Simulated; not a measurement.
**What is wrong with this input? (SnO)**

Someone meant to compute SnO with PBE, plane waves and PAW and wrote this input.

```yaml
crystal:
  lattice:
    - [2.736912, -2.737796, 0.0]
    - [2.736912, 2.737796, 0.0]
    - [0.0, 0.0, 10.22196]
  atoms:
    - { symbol: Sn, position: [0.736547, 0.263453, 0.863858] }
    - { symbol: Sn, position: [0.263453, 0.736547, 0.136142] }
    - { symbol: Sn, position: [0.763453, 0.236547, 0.363858] }
    - { symbol: Sn, position: [0.236547, 0.763453, 0.636142] }
    - { symbol: O, position: [0.261944, 0.238056, 0.25] }
    - { symbol: O, position: [0.738056, 0.761944, 0.75] }
    - { symbol: O, position: [0.238056, 0.261944, 0.75] }
    - { symbol: O, position: [0.761944, 0.738056, 0.25] }
basis:
  ecutwfc: 420
kpoints:
  mp_grid: { grid: [10, 10, 4] }
hamiltonian:
  xc: pbe
scf:
  occupations: { method: gaussian, width: 0.02 }
output:
  forces: true
  stress: true
  eigenvalues: true
  force: true
```

Command:

```bash
dft run input.yaml --threads 2 --pin off --max-ram 5120MiB --backend cpu --events-out ev --progress --plain --runs-dir out
```

From the log:

```text
Error: YAML parse error: error: line 27 column 3: unknown field `force`, expected one of write_density, write_potential, write_potential_components, volumetric_format, write_bands, fatbands, populations, hubbard, elf, band_densities, bader, dos, optics, efg, charged_corrections, wannier …
  --> <input>:27:3
   |
25 |   stress: true
26 |   eigenvalues: true
27 |   force: true
   |   ^ unknown field `force`, expected one of write_density, write_potential, write_potential_components, volumetric_format, write_bands, fatbands, populations, hubbard, elf, band_densities, bader, dos, optics, efg, charged_corrections, wannier, polarization, topological_invariants, transmission …
28 | checkpoint: { write: ck, compress: false, write_wavefunctions: fals…
   |
```

Problem. What is the cause?
A. Two atoms' positions swapped
B. Plain mixing at a large step in a long cell
C. An unconverged density accepted at the iteration limit
D. A key that the program doesn't know
E. Too few SCF iterations allowed

Solution. D. The parser takes only the keys that it knows. The cure is the key removed, its setting being given under the right name.

Mended input, as a difference:

```diff
 output:
-  force: true
```

Result of the mended run: a pressure of -0.39 GPa, a gap on the mesh of 0.53 eV.

Time of the mended run: 72 s on 2 threads of Intel(R) Xeon(R) Processor @ 2.50GHz (Skylake/Cascade Lake) (shared host), peak memory 0.73 GiB.

This form isn't the usual stable structure of the compound.